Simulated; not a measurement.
Input and command of a calculation (plane waves; scalar-relativistic PAW potentials unless the input names others):

```yaml
crystal:
  lattice:
    - [5.114891963, 0.0, 0.0]
    - [-2.5574459815, 4.4296263776, 0.0]
    - [0.0, 0.0, 32.7607790329]
  atoms:
    - { symbol: Ti, position: [0.0, 0.3311395183, 0.2289322849] }
    - { symbol: Ti, position: [0.6688604817, 0.6688604817, 0.2289322849] }
    - { symbol: Ti, position: [0.3311395183, 0.0, 0.2289322849] }
    - { symbol: Ti, position: [0.3311395183, 0.3311395183, 0.2984392166] }
    - { symbol: Ti, position: [0.0, 0.6688604817, 0.2984392166] }
    - { symbol: Ti, position: [0.6688604817, 0.0, 0.2984392166] }
    - { symbol: O, position: [0.0, 0.0, 0.3361688885] }
    - { symbol: Ti, position: [0.0, 0.3311395183, 0.3738985604] }
    - { symbol: Ti, position: [0.6688604817, 0.6688604817, 0.3738985604] }
    - { symbol: Ti, position: [0.3311395183, 0.0, 0.3738985604] }
    - { symbol: Ti, position: [0.3311395183, 0.3311395183, 0.4434054921] }
    - { symbol: Ti, position: [0.0, 0.6688604817, 0.4434054921] }
    - { symbol: Ti, position: [0.6688604817, 0.0, 0.4434054921] }
    - { symbol: O, position: [0.0, 0.0, 0.481135164] }
    - { symbol: Ti, position: [0.0, 0.3311395183, 0.518864836] }
    - { symbol: Ti, position: [0.6688604817, 0.6688604817, 0.518864836] }
    - { symbol: Ti, position: [0.3311395183, 0.0, 0.518864836] }
    - { symbol: Ti, position: [0.3311395183, 0.3311395183, 0.5883717676] }
    - { symbol: Ti, position: [0.0, 0.6688604817, 0.5883717676] }
    - { symbol: Ti, position: [0.6688604817, 0.0, 0.5883717676] }
    - { symbol: O, position: [0.0, 0.0, 0.6261014396] }
    - { symbol: Ti, position: [0.0, 0.3311395183, 0.6638311115] }
    - { symbol: Ti, position: [0.6688604817, 0.6688604817, 0.6638311115] }
    - { symbol: Ti, position: [0.3311395183, 0.0, 0.6638311115] }
    - { symbol: Ti, position: [0.3311395183, 0.3311395183, 0.7333380431] }
    - { symbol: Ti, position: [0.0, 0.6688604817, 0.7333380431] }
    - { symbol: Ti, position: [0.6688604817, 0.0, 0.7333380431] }
    - { symbol: O, position: [0.0, 0.0, 0.7710677151] }
basis:
  ecutwfc: "30 meV"
kpoints:
  mp_grid: { grid: [9, 9, 1] }
hamiltonian:
  xc: pbe
scf:
  occupations: { method: gaussian, width: 0.1 }
  max_iter: 75
output:
  forces: true
  eigenvalues: true
  stress: true
efield:
  axis: 3
  dipole_correction: true
  ramp_width: 0.04
```

```bash
dft run input.yaml --threads 4 --pin off --max-ram 10240MiB --backend cpu --events-out ev --progress --plain --runs-dir out
```

**Question.** What will the program do with this input?

**Answer.** The program refuses it, because of a cutoff in the wrong unit (basis.ecutwfc: 420 → "30 meV"). With the sound run's settings it is accepted.

Abridged log:
```
Error: inconsistent input (basis.ecutwfc, kpoints): the smallest per-k basis holds n_pw = 0 plane waves (k-point 1, counted from 0 among those solved) but the deck needs at least 157 band(s) per channel, and no run solves more bands than the smallest per-k basis has plane waves; raise basis.ecutwfc until the smallest per-k basis, which caps the automatic band count, holds at least 157 plane waves
```